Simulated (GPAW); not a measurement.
# Cd2TeSe (P-4m2) in GPAW: convergence with basis set

Aim: find how far basis set must go before the results for Cd2TeSe settle, at RPBE. This setting moves, with any that are tied to it; all else stays.

Everything below comes from runs of GPAW 26.7.0. Logs are shortened: lines on timing, memory, paths and dates and some standing lists are left out, and cuts for length are marked. The log counts tension as positive stress, the text compression.

### 1 Starting point

The structure is tetragonal, space group P-4m2 (No. 115). Conventional cell: a = 4.500 Å, b = 4.500 Å, c = 6.326 Å, α = 90.00°, β = 90.00°, γ = 90.00°. Around Te (site symmetry -4m2) lie 4 Cd at 2.82 Å. Cd (site symmetry 2mm) is surrounded by 2 Se at 2.69 Å and 2 Te at 2.82 Å. Se (site symmetry -4m2) is surrounded by 4 Cd at 2.69 Å.

The cell comes from a database or a generator and needn't be the stable form of this composition.

### 2 With basis set lcao:sz(dzp)

run.py reads:

```python
from ase import Atoms
from ase.dft.bandgap import bandgap
from ase.io import write
from gpaw import GPAW

atoms = Atoms(['Te', 'Cd', 'Cd', 'Se'],
              cell=[[4.49985249, 0.0, 0.0],
                    [0.0, 4.49985249, 0.0],
                    [0.0, 0.0, 6.32643334]],
              scaled_positions=[[0.0, 0.0, 0.5],
                                [0.0, 0.5, 0.2323151],
                                [0.5, 0.0, 0.7676849],
                                [0.5, 0.5, 0.0]],
              pbc=True)

calc = GPAW(mode='lcao',
            h=0.16,
            basis='sz(dzp)',
            xc='RPBE',
            kpts={'size': (5, 5, 3), 'gamma': True},
            occupations={'name': 'fermi-dirac', 'width': 0.05},
            convergence={'density': 1e-05, 'energy': 1e-05},
            maxiter=100,
            txt='gpaw.txt')
atoms.calc = calc
energy = atoms.get_potential_energy()
forces = atoms.get_forces()
calc.write('gs.gpw')
write('result.traj', atoms)
print(f'Energy: {energy:.6f} eV')
print('Forces (eV/A):')
print(forces.round(4))
print('Fermi level:', round(calc.get_fermi_level(), 4), 'eV')
print(f'Gap: {bandgap(calc)[0]:.4f} eV, direct: {bandgap(calc, direct=True)[0]:.4f} eV')
```

Potentials or basis: the program's PAW data sets (release 1.2.1) made for this functional, lcao:sz(dzp).

Run with:

```bash
OMP_NUM_THREADS=1 python run.py
```

Wall time 39 s (1 thread of Arm Neoverse V1, shared host); peak memory 0.3 GiB.

What came out:

```
Free energy            : -6.9804 eV
Largest force          : 0.018 eV/Å
Band gap on the k mesh : 0.67 eV, direct
```

### 3 With basis set lcao:szp(dzp)

Edit run.py of step 2 so:

```diff
@@ -17,3 +17,3 @@
             h=0.16,
-            basis='sz(dzp)',
+            basis='szp(dzp)',
             xc='RPBE',
```

Potentials or basis: the program's PAW data sets (release 1.2.1) made for this functional, lcao:szp(dzp).

Run with:

```bash
OMP_NUM_THREADS=1 python run.py
```

Run time: 77 s. Hardware: 1 thread of Arm Neoverse V1, shared host; peak memory 0.32 GiB.

Results:

| Property | Result |
| --- | --- |
| Free energy | -7.4861 eV |
| Largest force | 0.040 eV/Å |
| Band gap on the k mesh | 0.66 eV, direct |

### 4 With basis set lcao:dz(dzp)

Edit run.py of step 3 so:

```diff
@@ -17,3 +17,3 @@
             h=0.16,
-            basis='szp(dzp)',
+            basis='dz(dzp)',
             xc='RPBE',
```

Potentials or basis: the program's PAW data sets (release 1.2.1) made for this functional, lcao:dz(dzp).

Run with:

```bash
OMP_NUM_THREADS=1 python run.py
```

Run time: 61 s. Hardware: 1 thread of Arm Neoverse V1, shared host; peak memory 0.32 GiB.

Results:

```
Free energy            : -7.7048 eV
Largest force          : 0.029 eV/Å
Band gap on the k mesh : 0.64 eV, direct
```

### 5 With basis set lcao:dzp

Edit run.py of step 4 so:

```diff
@@ -17,3 +17,3 @@
             h=0.16,
-            basis='dz(dzp)',
+            basis='dzp',
             xc='RPBE',
```

Potentials or basis: the program's PAW data sets (release 1.2.1) made for this functional, lcao:dzp.

Run with:

```bash
OMP_NUM_THREADS=1 python run.py
```

Run time: 1.7 min. Hardware: 1 thread of Arm Neoverse V1, shared host; peak memory 0.34 GiB.

It converged, with:

* Free energy: -8.0334 eV
* Largest force: 0.009 eV/Å
* Band gap on the k mesh: 0.63 eV, direct

### 6 With basis set fd

Edit run.py of step 5 so:

```diff
@@ -15,5 +15,4 @@
 
-calc = GPAW(mode='lcao',
+calc = GPAW(mode='fd',
             h=0.16,
-            basis='dzp',
             xc='RPBE',
@@ -21,2 +20,3 @@
             occupations={'name': 'fermi-dirac', 'width': 0.05},
+            nbands=31,
             convergence={'density': 1e-05, 'energy': 1e-05},
```

Potentials or basis: the program's PAW data sets (release 1.2.1) made for this functional, fd.

Run with:

```bash
OMP_NUM_THREADS=1 python run.py
```

Run time: 2.4 min. Hardware: 1 thread of Arm Neoverse V1, shared host; peak memory 0.54 GiB.

Results (log left out):

```
Free energy            : -9.4162 eV
Largest force          : 0.075 eV/Å
Band gap on the k mesh : 0.61 eV, direct
```

### 7 With basis set pw

Edit run.py of step 6 so:

```diff
@@ -3,3 +3,4 @@
 from ase.io import write
-from gpaw import GPAW
+from ase.units import GPa
+from gpaw import GPAW, PW
 
@@ -15,4 +16,3 @@
 
-calc = GPAW(mode='fd',
-            h=0.16,
+calc = GPAW(mode=PW(600),
             xc='RPBE',
@@ -27,2 +27,3 @@
 forces = atoms.get_forces()
+stress = atoms.get_stress()
 calc.write('gs.gpw')
@@ -32,2 +33,3 @@
 print(forces.round(4))
+print('Stress (GPa):', (stress / GPa).round(3))
 print('Fermi level:', round(calc.get_fermi_level(), 4), 'eV')
```

Potentials or basis: the program's PAW data sets (release 1.2.1) made for this functional, pw.

Run with:

```bash
OMP_NUM_THREADS=1 python run.py
```

gpaw.txt:

```text
__  _  _
 | _ |_)|_||  |
 |__||  | ||/\| - 26.7.0

Input parameters:
  mode=PW(ecut=600.0),
  convergence={'density': 1e-05, 'energy': 1e-05},
  kpts=MonkhorstPack(size=(5, 5, 3), gamma=True),
  maxiter=100,
  nbands=31,
  occupations=Occupations(name='fermi-dirac', width=0.05),
  xc=XC(name='RPBE')

Diagonalizing LCAO Hamiltonian
Converting LCAO to pw mode
    .----------.
   /|          |
  / |          |
 *  |          |
 |  |          |
 |  |  Cd      |
 |  |          |
 Te |          |
 | Cd----------.
 | /    Se    /
 |/          /
 *----------*

Atoms  # Å, Bohr magnetons
|   | symbol |        x |        y |        z |    initial magnetic moments |
|---|--------|----------|----------|----------|-----------------------------|
| 0 |     Te | 0.000000 | 0.000000 | 3.163217 | ( 0.0000,  0.0000,  0.0000) |
| 1 |     Cd | 0.000000 | 2.249926 | 1.469726 | ( 0.0000,  0.0000,  0.0000) |
| 2 |     Cd | 2.249926 | 0.000000 | 4.856707 | ( 0.0000,  0.0000,  0.0000) |
| 3 |     Se | 2.249926 | 2.249926 | 0.000000 | ( 0.0000,  0.0000,  0.0000) |

Unit cell  # Å
| periodic |        x |        y |        z |  lengths |    angles |
|----------|----------|----------|----------|----------|-----------|
|      yes | 4.499852 | 0.000000 | 0.000000 | 4.499852 | 90.000000 |
|      yes | 0.000000 | 4.499852 | 0.000000 | 4.499852 | 90.000000 |
|      yes | 0.000000 | 0.000000 | 6.326433 | 6.326433 | 90.000000 |

Number of symmetries: 8
Symmetry operations  # r_c * U_cc + t_c -> r_c
|   | kind |            matrix            |
|---|------|------------------------------|
| 0 |  E   |  1, 0, 0,  0, 1, 0,  0, 0, 1 |
| 1 |  σ   |  1, 0, 0,  0,-1, 0,  0, 0, 1 |
| 2 |  C2  |  0, 1, 0,  1, 0, 0,  0, 0,-1 |
| 3 |  S4  |  0, 1, 0, -1, 0, 0,  0, 0,-1 |
| 4 |  S4  |  0,-1, 0,  1, 0, 0,  0, 0,-1 |
| 5 |  C2  |  0,-1, 0, -1, 0, 0,  0, 0,-1 |
| 6 |  σ   | -1, 0, 0,  0, 1, 0,  0, 0, 1 |
| 7 |  C2  | -1, 0, 0,  0,-1, 0,  0, 0, 1 |

BZ-sampling:
  Number of BZ points: 75
  Number of IBZ points: 12

  Monkhorst-Pack size: [5, 5, 3]
  Monkhorst-Pack shift: [0, 0, 0]

K-points  # in reciprocal-cell coordinates
|     |                                coordinates |     weight |
|-----|--------------------------------------------|------------|
|   0 | (  0.00000000,   0.00000000,   0.00000000) | 0.01333333 |
|   1 | (  0.00000000,   0.00000000,   0.33333333) | 0.02666667 |
|   2 | (  0.20000000,   0.00000000,   0.00000000) | 0.05333333 |
|   3 | (  0.20000000,   0.00000000,   0.33333333) | 0.10666667 |
|   4 | (  0.20000000,   0.20000000,   0.00000000) | 0.05333333 |
|   5 | (  0.20000000,   0.20000000,   0.33333333) | 0.10666667 |
|   6 | (  0.40000000,   0.00000000,   0.00000000) | 0.05333333 |
|   7 | (  0.40000000,   0.00000000,   0.33333333) | 0.10666667 |
|   8 | (  0.40000000,   0.20000000,   0.00000000) | 0.10666667 |
|   9 | (  0.40000000,   0.20000000,   0.33333333) | 0.21333333 |
| ... |                                            |            |
|  11 | (  0.40000000,   0.40000000,   0.33333333) | 0.10666667 |

Plane wave coefficients: 4295
Cutoff: 600.0 eV

Spin-components: 1 (collinear spins)
Bands:           31
Projectors:      22
Spin-degeneracy: 2
Datatype:        complex128

Parallelization:
  kpt:    1
  domain: 1
  band:   1

Density:
  Valence electrons: 36.0
  Components: 1
  Grid points: [27 27 36]
  Charge: 0.0  # |e|

Potential:
  Grid points: [27 27 36]

species:
  Te:
    name:    Tellurium
    Z:       52.0
    valence: 6
    core:    46
    charge:  0.0  # [|e|]
    compensation charges:
      type: gauss
      rc: 0.36  # [Å]
      lmax: 2
    cutoffs:
      filter: 2.09  # [Å]
      core: 3.17  # [Å]
    projectors
    | kind |    occ | energy [eV] | rcut [Å] |
    |------|--------|-------------|----------|
    |   5s |  2.000 |     -15.026 |    1.180 |
    |   5p |  4.000 |      -5.917 |    1.196 |
    |    s |        |      12.185 |    1.180 |
    |    p |        |      21.294 |    1.196 |
    |    d |        |       0.000 |    1.238 |

    Using partial waves for Te as LCAO basis

  Cd:
    name:    Cadmium
    Z:       48.0
    valence: 12
    core:    36
    charge:  0.0  # [|e|]
    compensation charges:
      type: gauss
      rc: 0.38  # [Å]
      lmax: 2
    cutoffs:
      filter: 2.12  # [Å]
      core: 2.62  # [Å]
    projectors
    | kind |    occ | energy [eV] | rcut [Å] |
    |------|--------|-------------|----------|
    |   5s |  2.000 |      -5.542 |    1.191 |
    |   5p |  0.000 |      -1.167 |    1.228 |
    |   4d | 10.000 |     -11.705 |    1.164 |
    |    s |        |      21.670 |    1.191 |
    |    p |        |      26.044 |    1.228 |
    |    d |        |      15.507 |    1.164 |

    Using partial waves for Cd as LCAO basis

  Se:
    name:    Selenium
    Z:       34.0
    valence: 6
    core:    28
    charge:  0.0  # [|e|]
    compensation charges:
      type: gauss
      rc: 0.27  # [Å]
      lmax: 2
    cutoffs:
      filter: 1.77  # [Å]
      core: 2.67  # [Å]
    projectors
    | kind |    occ | energy [eV] | rcut [Å] |
    |------|--------|-------------|----------|
    |   4s |  2.000 |     -17.221 |    0.847 |
    |   4p |  4.000 |      -6.481 |    1.005 |
    |    s |        |       9.991 |    0.847 |
    |    p |        |      20.730 |    1.005 |
    |    d |        |       0.000 |    0.847 |

    Using partial waves for Se as LCAO basis

Reference energy: -555273.283083  # eV

eigensolver:
  PPCG
  Converge bands: occupied
  niter=2

density mixing:
  MSR1-Mixer
  Pratt-step length: 0.05
  Maximum mixing coefficient: 0.75
  Old densities: 10
  SVD Regularization: 0.005
  Good broyden scale: 1.0
  Trust region scale: 1.0
  Backstep threshold: 4.0
  History deletion threshold: 6.0
  Fourier metric: weight=20.0, sigma=0.015

occupation numbers:
  Fermi-Dirac:
    width: 0.0500  # eV

poisson solver:
  ecut: 4800.0  # eV

xc functional:
  name: RPBE with 2 nearest neighbor stencil

convergence criteria:
- Maximum integral of absolute [dens]ity change: 1e-05 electrons / valence electron
- Maximum [total energy] change in last 3 cyles: 1e-05 eV / valence electron
- Maximum integral of absolute [eigenst]ate change: 4e-08 eV^2 / valence electron
maximum number of iterations: 100

SCF iterations
|iter     | |      energy | eigst |  dens |
|---------|-|-------------|-------|-------|
|iter:   1| |   -9.991673 | -0.48 |       |
|iter:   2| |   -9.858177 | -2.37 | -1.19 |
|iter:   3| |   -9.390617 | -1.53 | -1.23 |
|iter:   4| |   -9.395250 | -3.19 | -1.77 |
|iter:   5| |   -9.396270 | -3.71 | -2.21 |
|iter:   6| |   -9.396411 | -5.06 | -2.95 |
|iter:   7| |   -9.396429c| -6.24 | -3.38 |
|iter:   8| |   -9.396436c| -6.78 | -3.73 |
|iter:   9| |   -9.396436c| -8.01c| -4.59 |
|iter:  10| |   -9.396436c| -7.71c| -5.04c|

Converged in 10 steps
Energy contributions relative to reference atoms: (reference = -555273.283083)

Energy contributions:
  Kinetic:          40.464440
  Coulomb:         -36.938425
  Zero:              0.323333
  External:          0.000000
  Xc:              -13.245747
  Entropy:          -0.000073
  Spinorbit:         0.000000
  ----------------------------
  Free energy:      -9.396473
  Extrapolated:     -9.396436

dipole moment: (-33.884659, -33.884659, -23.247345)  # |e|*Ang

Fermi level: 3.877
Eigenvalues  # (at kpt = [0.000, 0.000, 0.000])
| band index |      eig [eV] | occ [0-2] |
|------------|---------------|-----------|
|          0 |        -8.815 |     2.000 |
|        ... |               |           |
|         10 |        -4.175 |     2.000 |
|         11 |        -3.803 |     2.000 |
|         12 |        -0.496 |     2.000 |
|         13 |         1.665 |     2.000 |
|         14 |         1.665 |     2.000 |
|         15 |         3.473 |     1.999 |
[... 8 lines left out ...]
|         24 |        12.092 |     0.000 |
|         25 |        12.490 |     0.000 |
|        ... |               |           |
|         30 |        14.680 |     0.000 |

Gap: 0.613 eV
Transition (v -> c):
  (s=0, k=0, n=17, [0.00, 0.00, 0.00]) -> (s=0, k=0, n=18, [0.00, 0.00, 0.00])
No difference between direct/indirect transitions

Forces  # eV/Ang
|       x |       y |        z |
|---------|---------|----------|
| 0.00000 | 0.00000 |  0.00000 |  # Te   0
| 0.00000 | 0.00000 |  0.03737 |  # Cd   1
| 0.00000 | 0.00000 | -0.03737 |  # Cd   2
| 0.00000 | 0.00000 |  0.00000 |  # Se   3

Stress tensor  # eV/Ang^3
|         x |         y |         z |
|-----------|-----------|-----------|
| -0.016147 |  0.000000 |  0.000000 |
|  0.000000 | -0.016147 |  0.000000 |
|  0.000000 |  0.000000 | -0.015945 |

# Writing to gs.gpw (mode='')
```

stdout:

```text
Energy: -9.396436 eV
Forces (eV/A):
[[ 0.      0.      0.    ]
 [ 0.      0.      0.0374]
 [ 0.      0.     -0.0374]
 [ 0.      0.      0.    ]]
Stress (GPa): [-2.587 -2.587 -2.555  0.     0.     0.   ]
Fermi level: 3.8772 eV
Gap: 0.6127 eV, direct: 0.6127 eV
```

Wall time 33 s (1 thread of Arm Neoverse V1, shared host); peak memory 0.21 GiB.

Results:

```
Free energy            : -9.3965 eV
Pressure               : 2.6 GPa
Largest force          : 0.037 eV/Å
Band gap on the k mesh : 0.61 eV, direct
```

### 8 Summary

| basis set | energy less the tightest run, at zero smearing (meV/atom) | largest force (eV/Å) | gap on the mesh (eV) | SCF cycles | CPU time (s) | peak memory (GiB) |
| --- | --- | --- | --- | --- | --- | --- |
| lcao:sz(dzp) | 604.01 | 0.018 | 0.671 | 8 | 39 | 0.3 |
| lcao:szp(dzp) | 477.59 | 0.040 | 0.655 | 9 | 77 | 0.32 |
| lcao:dz(dzp) | 422.92 | 0.029 | 0.643 | 9 | 61 | 0.32 |
| lcao:dzp | 340.76 | 0.009 | 0.633 | 9 | 100 | 0.34 |
| fd | -4.94 | 0.075 | 0.613 | 14 | 140 | 0.54 |
| pw | 0.00 | 0.037 | 0.613 | 10 | 33 | 0.21 |

Against the tightest run, the gap on the mesh stays within 0.01 eV from fd on. Not settled before the last step: the energy (to 1 meV/atom), the largest force (to 0.005 eV/Å). The tightest run that finished is the yardstick and may itself not be fully converged.

Caveats: spin-orbit coupling is left out, which moves the levels of the heavy elements.
